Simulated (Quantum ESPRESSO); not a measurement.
# KIO3 (R3m) in Quantum ESPRESSO: equation of state

Aim: energy against volume of KIO3 in PBE, for its equilibrium volume and stiffness.

Program: Quantum ESPRESSO 7.5. These are calculated values, not measurements. Logs are shortened: lines on timing, memory, paths and dates and some standing lists are left out, and cuts for length are marked.

### 1 The structure

The structure is trigonal, space group R3m (No. 160). Conventional cell: a = 6.340 Å, b = 6.340 Å, c = 7.924 Å, α = 90.00°, β = 90.00°, γ = 120.00°. I (site symmetry 3m) has 3 O at 1.79 Å as nearest neighbours. K (site symmetry 3m) has 9 O at 3.01 to 3.21 Å as nearest neighbours. O (site symmetry m) has 1 I at 1.79 Å as nearest neighbours.

### 2 Single point, PBE, 17.28 Å³/atom

The input, pw.in:

```
&CONTROL
  calculation = 'scf'
  prefix = 'pwscf'
  outdir = './tmp'
  pseudo_dir = './pseudo'
  tprnfor = .true.
  tstress = .true.
  disk_io = 'nowf'
/
&SYSTEM
  ibrav = 0
  nat = 5
  ntyp = 3
  ecutwfc = 60
  ecutrho = 480
  nbnd = 25
  occupations = 'smearing'
  smearing = 'fd'
  degauss = 0.00367493
/
&ELECTRONS
  conv_thr = 1d-09
  electron_maxstep = 120
  mixing_beta = 0.5
/
ATOMIC_SPECIES
I    126.9045 I.pbe-n-kjpaw_psl.0.2.UPF
K     39.0983 K.pbe-spn-kjpaw_psl.1.0.0.UPF
O     15.9990 O.pbe-n-kjpaw_psl.0.1.UPF
CELL_PARAMETERS angstrom
   3.1050920474    1.7927257295    2.5874787476
  -3.1050920474    1.7927257295    2.5874787476
   0.0000000000   -3.5854514589    2.5874787476
ATOMIC_POSITIONS crystal
I      0.5000000000    0.5000000000    0.5000000000
K      0.0093000000    0.0093000000    0.0093000000
O      0.1072000000    0.5442000000    0.5442000000
O      0.5442000000    0.5442000000    0.1072000000
O      0.5442000000    0.1072000000    0.5442000000
K_POINTS automatic
6 6 6 0 0 0
```

Potentials or basis: SSSP 1.3 efficiency PBE.

The run is started by

```
$ OMP_NUM_THREADS=1 pw.x -in pw.in > pw.out
```

pw.out:

```text
This program is part of the open-source Quantum ESPRESSO suite
     for quantum simulation of materials; please cite
         "P. Giannozzi et al., J. Phys.:Condens. Matter 21 395502 (2009);
         "P. Giannozzi et al., J. Phys.:Condens. Matter 29 465901 (2017);
         "P. Giannozzi et al., J. Chem. Phys. 152 154105 (2020);
     in publications or presentations arising from this work. More details at

     file K.pbe-spn-kjpaw_psl.1.0.0.UPF: wavefunction(s)  3S renormalized
     file O.pbe-n-kjpaw_psl.0.1.UPF: wavefunction(s)  2P renormalized
     Message from routine setup:
     using ibrav=0 with symmetry is DISCOURAGED, use correct ibrav instead

     G-vector sticks info
     --------------------
     sticks:   dense  smooth     PW     G-vecs:    dense   smooth      PW
     Sum        2669    1333    389               103667    36649    5803

     Using Slab Decomposition

     bravais-lattice index     =            0
     lattice parameter (alat)  =       8.3556  a.u.
     unit-cell volume          =     583.1939 (a.u.)^3
     number of atoms/cell      =            5
     number of atomic types    =            3
     number of electrons       =        34.00
     number of Kohn-Sham states=           25
     kinetic-energy cutoff     =      60.0000  Ry
     charge density cutoff     =     480.0000  Ry
     scf convergence threshold =      1.0E-09
     mixing beta               =       0.5000
     number of iterations used =            8  plain     mixing
     Exchange-correlation= SLA  PW   PBX  PBC
                           (   1   4   3   4   0   0   0)

     celldm(1)=   8.355605  celldm(2)=   0.000000  celldm(3)=   0.000000
     celldm(4)=   0.000000  celldm(5)=   0.000000  celldm(6)=   0.000000

     crystal axes: (cart. coord. in units of alat)
               a(1) = (   0.702256   0.405448   0.585191 )
               a(2) = (  -0.702256   0.405448   0.585191 )
               a(3) = (   0.000000  -0.810895   0.585191 )

     reciprocal axes: (cart. coord. in units 2 pi/alat)
               b(1) = (  0.711991  0.411068  0.569614 )
               b(2) = ( -0.711991  0.411068  0.569614 )
               b(3) = (  0.000000 -0.822136  0.569614 )

     PseudoPot. # 1 for I  read from file:
     I.pbe-n-kjpaw_psl.0.2.UPF
     Pseudo is Projector augmented-wave + core cor, Zval =  7.0
     Generated using "atomic" code by A. Dal Corso  v.5.0.99 svn rev. 10869
     Shape of augmentation charge: PSQ
     Using radial grid of 1247 points,  4 beta functions with:
                l(1) =   0
                l(2) =   0
                l(3) =   1
                l(4) =   1
     Q(r) pseudized with 0 coefficients

     PseudoPot. # 2 for K  read from file:
     K.pbe-spn-kjpaw_psl.1.0.0.UPF
     Pseudo is Projector augmented-wave + core cor, Zval =  9.0
     Generated using "atomic" code by A. Dal Corso  v.5.1
     Shape of augmentation charge: PSQ
     Using radial grid of 1165 points,  6 beta functions with:
                l(1) =   0
                l(2) =   0
                l(3) =   1
                l(4) =   1
                l(5) =   2
                l(6) =   2
     Q(r) pseudized with 0 coefficients

     PseudoPot. # 3 for O  read from file:
     O.pbe-n-kjpaw_psl.0.1.UPF
     Pseudo is Projector augmented-wave + core cor, Zval =  6.0
     Generated using "atomic" code by A. Dal Corso  v.5.0.99 svn rev. 10869
     Shape of augmentation charge: BESSEL
     Using radial grid of 1095 points,  4 beta functions with:
                l(1) =   0
                l(2) =   0
                l(3) =   1
                l(4) =   1
     Q(r) pseudized with 0 coefficients

     atomic species   valence    mass     pseudopotential
     I                 7.00   126.90450     I ( 1.00)
     K                 9.00    39.09830     K ( 1.00)
     O                 6.00    15.99900     O ( 1.00)

      6 Sym. Ops. (no inversion) found

   Cartesian axes

     site n.     atom                  positions (alat units)
         1        I      tau(   1) = (   0.0000000   0.0000000   0.8777868  )
         2        K      tau(   2) = (   0.0000000   0.0000000   0.0163268  )
         3        O      tau(   3) = (  -0.3068859  -0.1771806   0.6996546  )
         4        O      tau(   4) = (  -0.0000000   0.3543613   0.6996546  )
         5        O      tau(   5) = (   0.3068859  -0.1771806   0.6996546  )

     number of k points=    32  Fermi-Dirac smearing, width (Ry)=  0.0037
                       cart. coord. in units 2pi/alat
        k(    1) = (   0.0000000   0.0000000   0.0000000), wk =   0.0092593
        k(    2) = (   0.0000000  -0.1370227   0.0949357), wk =   0.0555556
        k(    3) = (   0.0000000  -0.2740455   0.1898715), wk =   0.0555556
        k(    4) = (   0.0000000   0.4110682  -0.2848072), wk =   0.0277778
        k(    5) = (  -0.1186652  -0.0685114   0.1898715), wk =   0.0555556
        k(    6) = (  -0.1186652  -0.2055341   0.2848072), wk =   0.1111111
[... 69 lines left out ...]
     Davidson diagonalization with overlap
     ethr =  1.18E-10,  avg # of iterations =  2.0

     End of self-consistent calculation

          k = 0.0000 0.0000 0.0000 (  4585 PWs)   bands (ev):

   -23.5601 -16.3874 -13.0502 -13.0502  -7.0563  -7.0328  -7.0328  -4.3131
    -1.6856  -1.6856  -1.3808   2.7945   2.7945   3.1852   3.1852   3.3168
     3.4711   9.9416  12.1855  12.1855  12.2956  12.2956  12.6374  13.8221
    13.8221

          k = 0.0000-0.1370 0.0949 (  4597 PWs)   bands (ev):

   -23.5589 -16.3526 -13.1099 -13.0478  -7.0603  -7.0314  -7.0314  -4.6035
    -1.7373  -1.6600  -0.7661   2.6778   2.7048   2.9915   3.1790   3.4685
     3.5198  10.1978  11.6852  12.1173  12.3565  12.4970  12.7386  13.6891
    14.1482

          k = 0.0000-0.2740 0.1899 (  4579 PWs)   bands (ev):

   -23.5564 -16.2792 -13.2331 -13.0428  -7.0704  -7.0312  -7.0288  -5.0137
    -1.7016  -1.6070   0.1386   2.4809   2.5653   2.9498   3.1543   3.4384
     3.6706  10.1934  11.2790  11.9283  12.6241  12.6705  13.1071  13.7069
    14.5308
[... 108 lines left out ...]
   -23.5525 -16.1276 -13.2875 -13.1850  -7.1130  -7.0627  -7.0437  -5.9360
    -1.0982  -0.2519   0.0230   2.0980   2.2076   3.2660   3.2930   3.7590
     4.0583   9.3957   9.9205  11.0376  12.6747  13.4016  13.7975  13.8489
    14.3443

          k =-0.1187 0.6166-0.0000 (  4577 PWs)   bands (ev):

   -23.5514 -16.0842 -13.3362 -13.1969  -7.1298  -7.0649  -7.0367  -6.0801
    -1.0974  -0.1940   0.4747   1.9550   2.1335   3.1323   3.3029   3.7753
     4.3704   8.8775   9.7399  11.1828  12.7572  13.5665  13.8236  14.1661
    14.4370

          k =-0.1187 0.4796 0.0949 (  4568 PWs)   bands (ev):

   -23.5524 -16.1243 -13.2959 -13.1899  -7.0992  -7.0609  -7.0326  -5.9200
    -1.2046  -0.4521   0.6233   1.8199   2.1799   2.9225   3.3089   3.6825
     4.2757   9.4667  10.0501  11.3811  12.5179  13.4962  13.7988  14.0243
    14.2631

          k =-0.1187 0.3426 0.1899 (  4568 PWs)   bands (ev):

   -23.5544 -16.2032 -13.2487 -13.1346  -7.0624  -7.0525  -7.0335  -5.5313
    -1.4916  -0.8588   0.3047   2.0562   2.4081   2.8304   3.2683   3.5722
     3.9978   9.9289  10.7998  11.6322  12.4386  13.1693  13.3903  13.9131
    14.3549

          k = 0.4747 0.2740-0.4747 (  4573 PWs)   bands (ev):

   -23.5505 -16.0399 -13.3630 -13.2289  -7.1220  -7.0716  -7.0400  -6.2479
    -1.1052   0.3344   0.3939   1.9002   2.0220   3.2078   3.2616   3.8656
     4.5953   8.5346   9.2471  11.1567  12.9710  13.5237  14.1188  14.2860
    14.6391

          k = 0.4747 0.1370-0.3797 (  4572 PWs)   bands (ev):

   -23.5514 -16.0814 -13.3346 -13.2090  -7.0898  -7.0671  -7.0385  -6.0905
    -1.2104  -0.0686   0.5620   1.8251   2.1363   3.0657   3.2661   3.7587
     4.4329   8.8797   9.7645  11.3581  12.8329  13.4612  13.9365  14.3170
    14.4193

          k = 0.4747-0.0000-0.2848 (  4570 PWs)   bands (ev):

   -23.5533 -16.1623 -13.3091 -13.1336  -7.0728  -7.0525  -7.0306  -5.6902
    -1.4675  -0.7407   0.5541   1.9372   2.4035   2.9946   3.1787   3.5853
     4.1363   9.2724  10.8045  11.7110  12.5994  13.3604  13.4080  14.2312
    14.3650

          k = 0.3560 0.2055-0.2848 (  4583 PWs)   bands (ev):

   -23.5524 -16.1233 -13.2882 -13.2011  -7.0680  -7.0597  -7.0465  -5.9326
    -1.2861  -0.2229   0.3557   1.9943   2.1446   2.9000   3.3263   3.7178
     4.2407   9.4484   9.9313  11.4750  12.5968  13.4461  13.9003  14.1156
    14.3065

          k = 0.0000-0.0000 0.5696 (  4551 PWs)   bands (ev):

   -23.5507 -16.0495 -13.2788 -13.2788  -7.1461  -7.0780  -7.0780  -6.3054
    -0.2182  -0.2182   0.0346   1.9937   1.9937   3.4179   3.4179   3.8530
     4.3445   9.0908   9.0908  10.4096  12.8727  13.7911  14.0057  14.0058
    14.4389
[... 24 lines left out ...]
   -23.5497 -16.0026 -13.3334 -13.2891  -7.1031  -7.0863  -7.0766  -6.4932
    -0.5118   0.1461   0.6001   1.7581   1.9177   3.2122   3.4442   3.8603
     4.7128   8.5095   8.9990  10.5282  12.9877  13.7517  14.1728  14.2770
    14.6843

          k = 0.0000 0.0000-0.8544 (  4608 PWs)   bands (ev):

   -23.5480 -15.9214 -13.3483 -13.3483  -7.1619  -7.1033  -7.1033  -6.8181
     0.2357   0.3921   0.3921   1.8026   1.8026   3.5535   3.5535   3.9883
     5.0793   8.0217   8.0217   9.7918  13.0147  14.1529  14.1530  14.2971
    15.2780

     the Fermi energy is     7.0634 ev

!    total energy              =    -616.69607267 Ry
     total all-electron energy =    -15888.472907 Ry
     estimated scf accuracy    <          8.7E-10 Ry
     smearing contrib. (-TS)   =      -0.00000000 Ry
     internal energy E=F+TS    =    -616.69607267 Ry

     The total energy is F=E-TS. E is the sum of the following terms:
     one-electron contribution =     -56.22545468 Ry
     hartree contribution      =      47.08357556 Ry
     xc contribution           =     -75.55350457 Ry
     ewald contribution        =    -127.51962964 Ry
     one-center paw contrib.   =    -404.48105933 Ry

     convergence has been achieved in   9 iterations

     Forces acting on atoms (cartesian axes, Ry/au):

     atom    1 type  1   force =    -0.00000000    0.00000000    0.29943078
     atom    2 type  2   force =     0.00000000   -0.00000000   -0.00380158
     atom    3 type  3   force =    -0.16635914   -0.09604749   -0.09854307
     atom    4 type  3   force =     0.00000000    0.19209499   -0.09854307
     atom    5 type  3   force =     0.16635914   -0.09604749   -0.09854307

     Total force =     0.479069     Total SCF correction =     0.000067

     Computing stress (Cartesian axis) and pressure

          total   stress  (Ry/bohr**3)                   (kbar)     P=      205.11
   0.00162494  -0.00000000  -0.00000000          239.04       -0.00       -0.00
  -0.00000000   0.00162494  -0.00000000           -0.00      239.04       -0.00
  -0.00000000  -0.00000000   0.00093312           -0.00       -0.00      137.27

=------------------------------------------------------------------------------=
   JOB DONE.
=------------------------------------------------------------------------------=
```

Run time: 78 s. Hardware: 1 thread of Arm Neoverse V1, shared host; peak memory 0.45 GiB.

What came out:

```
Free energy            : -8390.5775 eV
Pressure               : 20.5 GPa
Largest force          : 7.699 eV/Å
Band gap on the k mesh : 2.94 eV, direct
```

Caveat: spin-orbit coupling is left out, which moves the levels of the heavy elements; forces of over 1 eV/Å show positions far from the minimum, so gaps and moduli don't describe the material at rest.

### 3 Single point, PBE, 17.65 Å³/atom

pw.in, as its differences from that of step 2:

```diff
@@ -30,5 +30,5 @@
 CELL_PARAMETERS angstrom
-   3.1050920474    1.7927257295    2.5874787476
-  -3.1050920474    1.7927257295    2.5874787476
-   0.0000000000   -3.5854514589    2.5874787476
+   3.1269596133    1.8053509745    2.6057010293
+  -3.1269596133    1.8053509745    2.6057010293
+   0.0000000000   -3.6107019490    2.6057010293
 ATOMIC_POSITIONS crystal
```

Potentials or basis: SSSP 1.3 efficiency PBE.

The run is started by

```
$ OMP_NUM_THREADS=1 pw.x -in pw.in > pw.out
```

It took 78 s on 1 thread of Arm Neoverse V1, shared host; peak memory 0.46 GiB.

It converged, with:

| Item | Value |
| --- | --- |
| Free energy | -8390.7968 eV |
| Pressure | 17.3 GPa |
| Largest force | 6.705 eV/Å |
| Band gap on the k mesh | 2.93 eV, direct |

Caveat: spin-orbit coupling is left out, which moves the levels of the heavy elements; forces of over 1 eV/Å show positions far from the minimum, so gaps and moduli don't describe the material at rest.

### 4 Single point, PBE, 18.02 Å³/atom

pw.in, as its differences from that of step 3:

```diff
@@ -30,5 +30,5 @@
 CELL_PARAMETERS angstrom
-   3.1269596133    1.8053509745    2.6057010293
-  -3.1269596133    1.8053509745    2.6057010293
-   0.0000000000   -3.6107019490    2.6057010293
+   3.1485255335    1.8178020643    2.6236719491
+  -3.1485255335    1.8178020643    2.6236719491
+   0.0000000000   -3.6356041287    2.6236719491
 ATOMIC_POSITIONS crystal
```

The run is started by

```
$ OMP_NUM_THREADS=1 pw.x -in pw.in > pw.out
```

Run time: 79 s. Hardware: 1 thread of Arm Neoverse V1, shared host; peak memory 0.47 GiB.

Results (log left out):

| Property | Result |
| --- | --- |
| Free energy | -8390.9806 eV |
| Pressure | 14.3 GPa |
| Largest force | 5.785 eV/Å |
| Band gap on the k mesh | 2.91 eV, direct |

Caveat: spin-orbit coupling is left out, which moves the levels of the heavy elements; forces of over 1 eV/Å show positions far from the minimum, so gaps and moduli don't describe the material at rest.

### 5 Single point, PBE, 18.39 Å³/atom

pw.in, as its differences from that of step 4:

```diff
@@ -30,5 +30,5 @@
 CELL_PARAMETERS angstrom
-   3.1485255335    1.8178020643    2.6236719491
-  -3.1485255335    1.8178020643    2.6236719491
-   0.0000000000   -3.6356041287    2.6236719491
+   3.1698000000    1.8300848833    2.6414000000
+  -3.1698000000    1.8300848833    2.6414000000
+   0.0000000000   -3.6601697666    2.6414000000
 ATOMIC_POSITIONS crystal
```

The run is started by

```
$ OMP_NUM_THREADS=1 pw.x -in pw.in > pw.out
```

Run time: 80 s. Hardware: 1 thread of Arm Neoverse V1, shared host; peak memory 0.49 GiB.

Results (log left out):

```
Free energy            : -8391.1325 eV
Pressure               : 11.7 GPa
Largest force          : 4.934 eV/Å
Band gap on the k mesh : 2.90 eV, direct
```

Caveat: spin-orbit coupling is left out, which moves the levels of the heavy elements; forces of over 1 eV/Å show positions far from the minimum, so gaps and moduli don't describe the material at rest.

### 6 Single point, PBE, 18.76 Å³/atom

pw.in, as its differences from that of step 5:

```diff
@@ -30,5 +30,5 @@
 CELL_PARAMETERS angstrom
-   3.1698000000    1.8300848833    2.6414000000
-  -3.1698000000    1.8300848833    2.6414000000
-   0.0000000000   -3.6601697666    2.6414000000
+   3.1907926648    1.8422050040    2.6588932250
+  -3.1907926648    1.8422050040    2.6588932250
+   0.0000000000   -3.6844100079    2.6588932250
 ATOMIC_POSITIONS crystal
```

Potentials or basis: SSSP 1.3 efficiency PBE.

The run is started by

```
$ OMP_NUM_THREADS=1 pw.x -in pw.in > pw.out
```

It took 80 s on 1 thread of Arm Neoverse V1, shared host; peak memory 0.49 GiB.

The run converged. Its results:

```
Free energy            : -8391.2557 eV
Pressure               : 9.3 GPa
Largest force          : 4.146 eV/Å
Band gap on the k mesh : 2.88 eV, direct
```

Caveat: spin-orbit coupling is left out, which moves the levels of the heavy elements; forces of over 1 eV/Å show positions far from the minimum, so gaps and moduli don't describe the material at rest.

### 7 Single point, PBE, 19.12 Å³/atom

pw.in, as its differences from that of step 6:

```diff
@@ -30,5 +30,5 @@
 CELL_PARAMETERS angstrom
-   3.1907926648    1.8422050040    2.6588932250
-  -3.1907926648    1.8422050040    2.6588932250
-   0.0000000000   -3.6844100079    2.6588932250
+   3.2115126782    1.8541677093    2.6761592493
+  -3.2115126782    1.8541677093    2.6761592493
+   0.0000000000   -3.7083354186    2.6761592493
 ATOMIC_POSITIONS crystal
```

The run is started by

```
$ OMP_NUM_THREADS=1 pw.x -in pw.in > pw.out
```

It took 81 s on 1 thread of Arm Neoverse V1, shared host; peak memory 0.5 GiB.

It converged, with:

```
Free energy            : -8391.3529 eV
Pressure               : 7.2 GPa
Largest force          : 3.415 eV/Å
Band gap on the k mesh : 2.86 eV, direct
```

Caveat: spin-orbit coupling is left out, which moves the levels of the heavy elements; forces of over 1 eV/Å show positions far from the minimum, so gaps and moduli don't describe the material at rest.

### 8 Single point, PBE, 19.49 Å³/atom

pw.in, as its differences from that of step 7:

```diff
@@ -30,5 +30,5 @@
 CELL_PARAMETERS angstrom
-   3.2115126782    1.8541677093    2.6761592493
-  -3.2115126782    1.8541677093    2.6761592493
-   0.0000000000   -3.7083354186    2.6761592493
+   3.2319687245    1.8659780131    2.6932053091
+  -3.2319687245    1.8659780131    2.6932053091
+   0.0000000000   -3.7319560263    2.6932053091
 ATOMIC_POSITIONS crystal
```

The run is started by

```
$ OMP_NUM_THREADS=1 pw.x -in pw.in > pw.out
```

Wall time 82 s (1 thread of Arm Neoverse V1, shared host); peak memory 0.51 GiB.

Results (log left out):

```yaml
Free_energy: -8391.4269 eV
Pressure: 5.3 GPa
Largest_force: 2.738 eV/Å
Band_gap_on_the_k_mesh: 2.84 eV, direct
```

Caveat: spin-orbit coupling is left out, which moves the levels of the heavy elements; forces of over 1 eV/Å show positions far from the minimum, so gaps and moduli don't describe the material at rest.

### 9 Equation of state, PBE

Potentials or basis: SSSP 1.3 efficiency PBE.

This step only gathers the single runs of the series.

What came out:

```yaml
Equilibrium_volume: "20.81 Å³/atom (rough: see the caveat)"
Bulk_modulus_at_fixed_shape_and_positions: 72 GPa (rough)
```

Energy against volume, from the lowest point:
| volume (Å³/atom) | energy (meV/atom) |
| --- | --- |
| 17.284 | 169.88 |
| 17.652 | 126.02 |
| 18.020 | 89.26 |
| 18.387 | 58.89 |
| 18.755 | 34.25 |
| 19.123 | 14.80 |
| 19.491 | 0.00 |

Caveat: the minimum lies near or beyond the end of the volumes run; the cell was scaled at fixed shape and fractional positions, which overstates the stiffness of a crystal with free parameters, most of all of layers and chains. Spin-orbit coupling is left out, which matters for the levels of I.
